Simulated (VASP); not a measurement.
Wanted: the native input for a VASP 6.6.1 run.

| Property | Result |
| --- | --- |
| Task | single point |
| Functional | PBEsol |
| Potentials or basis | VASP PAW PBE potentials, release 64 (Fe, Na_pv, O) |
| Cutoff | 450 eV |
| k mesh | 9 × 9 × 7 |
| Occupations | gaussian, width 0.05 eV |
| Spin | collinear spin, ferromagnetic start |
| Starting moments | [3.0, 3.0, 0.0, 0.0, 0.0, 0.0, 0.0, 0.0] μB |
| Hubbard terms | Fe d U = 4 eV |
| Further INCAR settings | ALGO = Normal; EDIFF = 1e-06 |

The structure of NaFeO2 lies in POSCAR:

```
NaFeO2
1.0
    1.5093693300      0.8714347900      5.3113561300
   -1.5093693300     -0.8714347800     10.6227122600
    0.0000000000     -3.4857391400     10.6227122600
Fe Na O
2 2 4
Direct
    0.5000000000      0.5000000000      0.0000000000
    0.5000000000      0.5000000000      0.5000000000
    0.0000000000      0.0000000000      0.0000000000
    0.0000000000      0.0000000000      0.5000000000
    0.2220000000      0.2220000000      0.0000000000
    0.7780000000      0.7780000000      0.0000000000
    0.2220000000      0.2220000000      0.5000000000
    0.7780000000      0.7780000000      0.5000000000
```

These files were run (other wordings do the same):

INCAR

```
PREC     = Accurate       # precision mode
ENCUT    = 450            # plane-wave cutoff, eV
EDIFF    = 1E-6           # SCF threshold, eV
ISMEAR   = 0              # smearing method
SIGMA    = 0.05           # smearing width, eV
LREAL    = False          # projectors in reciprocal space
LASPH    = True           # aspherical terms in the spheres
NELM     = 150            # most SCF steps
ALGO     = Normal         # electronic algorithm
ISIF     = 2              # what is computed and relaxed
LWAVE    = False          # write WAVECAR
LCHARG   = False          # write CHGCAR
ISPIN    = 2              # spin polarisation
MAGMOM   = 3 3 0 0 0 0 0 0 # initial moments
LORBIT   = 11             # projections on sites
LMAXMIX  = 4              # l up to which the mixer works
LDAU     = True           # DFT+U
LDAUTYPE = 2            
LDAUL    = 2 -1 -1        # shell
LDAUU    = 4 0 0          # U, eV
LDAUJ    = 0 0 0        
LDAUPRINT= 1            
GGA      = PS             # functional
KPAR     = 4
```

KPOINTS

```
regular mesh
0
Gamma
  9 9 7
```

Potentials or basis: VASP PAW PBE potentials, release 64 (Fe, Na_pv, O).

Run with:

```console
$ cat potpaw_PBE.64/Fe/POTCAR potpaw_PBE.64/Na_pv/POTCAR potpaw_PBE.64/O/POTCAR > POTCAR
$ mpirun -np 4 vasp_std > vasp.out
```

Results of the run:

```
Largest force                                         : 3.511 eV/Å
Band gap on the k mesh                                : 1.42 eV
Net moment                                            : 10.00 μB per cell
Site moments                                          : Fe +4.31; Na +0.01; O +0.28 μB
Valence electrons inside the program's atomic spheres : Fe 7.06; Na 6.06; O 5.07
```

Caveat: the PAW data sets were made with another functional, which shifts forces and pressure a little; an odd mesh through Γ misses points on the zone boundary, where band edges often lie; only a ferromagnetic start was run, and an antiferromagnetic order may lie lower in energy.

It took 27 min on 4 MPI ranks on Intel(R) Xeon(R) Platinum 8488C (Sapphire Rapids), with other jobs on the host, peak memory 1.4 GiB a rank.
